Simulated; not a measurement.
# SnS2: vacancy-rich cells, part 2 of 4

The task, for SnS2: follow energy, volume and gap as vacancies are made.

DFT PBE+D3(BJ), scalar-relativistic, plane waves, PAW.

### 5 Single point of the final cell

Contents of input.yaml:

```yaml
crystal:
  lattice:
    - [3.732629, -6.286629, -0.089826]
    - [3.733144, 6.286954, 0.089897]
    - [0.000169, 0.168608, 11.521713]
  atoms:
    - { symbol: Sn, position: [0.3358430953, 0.1636878963, 0.6264213791] }
    - { symbol: Sn, position: [0.836234203, 0.1623922355, 0.628213897] }
    - { symbol: Sn, position: [0.3365522892, 0.662066071, 0.6305778545] }
    - { symbol: Sn, position: [0.8349492812, 0.6627942099, 0.6264246818] }
    - { symbol: Sn, position: [0.6652266741, 0.3333412932, 0.1229194269] }
    - { symbol: Sn, position: [0.1791450041, 0.3638817633, 0.1472032689] }
    - { symbol: Sn, position: [0.6348613242, 0.8195005182, 0.1471438868] }
    - { symbol: Sn, position: [0.1466928243, 0.8518892648, 0.0686036171] }
    - { symbol: S, position: [0.6704337475, 0.3282026061, 0.7546497218] }
    - { symbol: S, position: [0.1709280558, 0.3218725259, 0.7564410875] }
    - { symbol: S, position: [0.67674468, 0.8276936699, 0.7564414595] }
    - { symbol: S, position: [0.1716842198, 0.8269445777, 0.7567559915] }
    - { symbol: S, position: [0.3317662978, 0.1655641146, 0.2458219543] }
    - { symbol: S, position: [0.8350254162, 0.1636446776, 0.258357498] }
    - { symbol: S, position: [0.3014736232, 0.6973017446, 0.2497451212] }
    - { symbol: S, position: [0.8330477295, 0.6667432146, 0.2458538387] }
    - { symbol: S, position: [0.9927827939, 0.4539258264, 0.9923539709] }
    - { symbol: S, position: [0.4922406461, 0.5062843314, 0.0012370249] }
    - { symbol: S, position: [0.5446743197, 0.0058980085, 0.992319521] }
    - { symbol: S, position: [0.0003156591, 0.9983217049, 0.4990338695] }
    - { symbol: S, position: [0.4995429343, 0.998094935, 0.5010046395] }
    - { symbol: S, position: [0.000536832, 0.499088715, 0.5010015306] }
    - { symbol: S, position: [0.4971849597, 0.5014472282, 0.4989366454] }
basis:
  ecutwfc: 420
kpoints:
  mp_grid: { grid: [5, 5, 3] }
hamiltonian:
  xc: pbe
  dispersion: d3bj
scf:
  occupations: { method: gaussian, width: 0.02 }
  n_extra_bands: 11
output:
  forces: true
  stress: true
  eigenvalues: true
  populations: true
  dos:
    method: { smearing: { sigma: 0.1, scheme: gaussian } }
    projected: true
    de: 0.02
  write_density: true
  write_potential: true
  elf: true
  volumetric_format: npy
```

Launch:

```
$ dft run input.yaml --threads 4 --pin off --max-ram 9216MiB --backend cpu --events-out ev --progress --plain --runs-dir out
```

Output (excerpt; [...] marks lines left out):

```text
Warning: RAYON_NUM_THREADS=4 ignored (pool sized by the plan → 4); use --threads N
scf.n_extra_bands = 11 over 101 filled bands (N_el = 202.0): the run solves 112 bands
[...]
Pseudopotentials: kind: paw
Pseudopotential: Sn, paw, valence charge 14, recommended cutoff 420 eV (normal), Sn.paw
Pseudopotential: S, paw, valence charge 6, recommended cutoff 420 eV (normal), S.paw
Functional definition: PBE
[...]
Crystal: 23 atoms, lattice volume = 540.667 Å³
[...]
     3     Sn     13.2103
     4     Sn     13.2194
     5     Sn     13.2019
     6     Sn     13.2022
     7     Sn     13.5709
     8      S      6.3229
     9      S      6.3191
    10      S      6.3191
    11      S      6.3404
    12      S      6.3289
    13      S      6.3184
    14      S      6.3010
    15      S      6.3289
    16      S      6.3159
    17      S      6.3571
    18      S      6.3158
    19      S      6.3184
    20      S      6.3212
    21      S      6.3212
    22      S      6.3234
  spilling = 0.005521 (of n_electrons = 202.000000)
```

Run time: 95 s. Hardware: 4 threads of Intel Xeon Platinum 8259CL at 2.50GHz (Skylake/Cascade Lake), shared host; peak memory 2.7 GiB.

Site by site:

| atom | Löwdin electrons |
| --- | --- |
| Sn1 | 13.21 |
| Sn2 | 13.21 |
| Sn3 | 13.21 |
| Sn4 | 13.21 |
| Sn5 | 13.22 |
| Sn6 | 13.20 |
| Sn7 | 13.20 |
| Sn8 | 13.57 |
| S9 | 6.32 |
| S10 | 6.32 |
| S11 | 6.32 |
| S12 | 6.34 |
| S13 | 6.33 |
| S14 | 6.32 |
| S15 | 6.30 |
| S16 | 6.33 |
| S17 | 6.32 |
| S18 | 6.36 |
| S19 | 6.32 |
| S20 | 6.32 |
| S21 | 6.32 |
| S22 | 6.32 |
| S23 | 6.32 |

The Löwdin counts miss 1.12 of the 202 electrons, which the atomic orbitals do not span, so they are no charges.

From dos.tsv and pdos.tsv, broadened by 0.1 eV: states an atom by window (eV from the Fermi level), up to where the solved bands end:

| from | to | total | S 3p | Sn 5s | Sn 5p | S 3s | Sn 4d |
| --- | --- | --- | --- | --- | --- | --- | --- |
| -8 | -7 | 0.368 | 0.137 | 0.190 | 0.003 | 0.035 | 0.000 |
| -7 | -6 | 0.279 | 0.104 | 0.114 | 0.003 | 0.056 | 0.000 |
| -6 | -5 | 0.185 | 0.103 | 0.015 | 0.045 | 0.019 | 0.000 |
| -5 | -4 | 0.522 | 0.346 | 0.006 | 0.140 | 0.022 | 0.001 |
| -4 | -3 | 0.702 | 0.513 | 0.008 | 0.148 | 0.023 | 0.001 |
| -3 | -2 | 0.651 | 0.533 | 0.007 | 0.086 | 0.015 | 0.001 |
| -2 | -1 | 1.064 | 0.986 | 0.009 | 0.042 | 0.011 | 0.004 |
| -1 | 0 | 0.227 | 0.194 | 0.016 | 0.012 | 0.002 | 0.001 |
| 0 | 1 | 0.094 | 0.052 | 0.032 | 0.003 | 0.001 | 0.000 |
| 1 | 2 | 0.504 | 0.278 | 0.165 | 0.031 | 0.008 | 0.000 |

The projections are the largest ones alone and need not add up to the total; deeper states lie under the table's range.

Density in a lattice plane of the grid's cell (edges 7.31 and 11.52 Å, at 0.162 of the third edge), which holds Sn and S.

Values in e/Å³, 12 rows by 8 columns:
```
0.01 0.01 0.01 0.01 0.06 0.16 0.06 0.02
0.07 0.13 0.04 0.02 0.07 0.12 0.04 0.02
0.26 0.40 0.16 0.12 0.24 0.35 0.15 0.13
0.26 0.19 1.41 4.46 0.26 0.18 1.45 4.89
0.25 0.19 1.39 3.69 0.26 0.20 1.26 3.47
0.28 0.35 0.13 0.11 0.28 0.34 0.12 0.11
0.08 0.09 0.03 0.03 0.08 0.09 0.04 0.04
0.09 0.04 0.27 0.42 0.06 0.04 0.38 0.67
0.27 0.13 1.03 0.76 0.24 0.12 1.07 0.70
0.18 0.18 0.47 0.59 0.23 0.22 0.34 0.40
0.06 0.08 0.07 0.07 0.20 0.35 0.10 0.04
0.02 0.02 0.02 0.03 0.19 0.54 0.15 0.03
```
Columns run along the first of these edges and rows up along the second, over one cell in 8 and 12 even steps from the bottom left corner. Atoms in the plane (fractional): Sn at (0.34, 0.63), Sn at (0.84, 0.63), S at (0.33, 0.25), S at (0.84, 0.26).

ELF in the same plane.

Ten even steps from '0' (0.01) to '9' (0.89):
```
0000000047873000
0000000002220000
3664000011100000
6886200157751002
7887311368863113
5665222256642222
2222200222221002
2222200222222002
5664232356642323
7886211478862114
6874000268740002
1320000013200110
1001798500038997
6017999940189899
7128703961288029
5237868952269888
3234677532224565
2222111122320001
1100000146752000
0000000158983000
```
Columns run along the first of these edges and rows up along the second, over one cell in 16 and 20 even steps from the bottom left corner. Atoms in the plane (fractional): Sn at (0.34, 0.63), Sn at (0.84, 0.63), S at (0.33, 0.25), S at (0.84, 0.26).

Both are smooth fields of the valence electrons: close to the nuclei they are not physical.

Maxima of ELF outside the ion cores: 0.94 beside S, off the lines to its neighbours, 0.9 Å from S; 0.91 in the shell around S, 0.9 Å from S; 0.88 on the S–Sn line, 0.8 Å from S.

(Continued in part 3 of 4.)
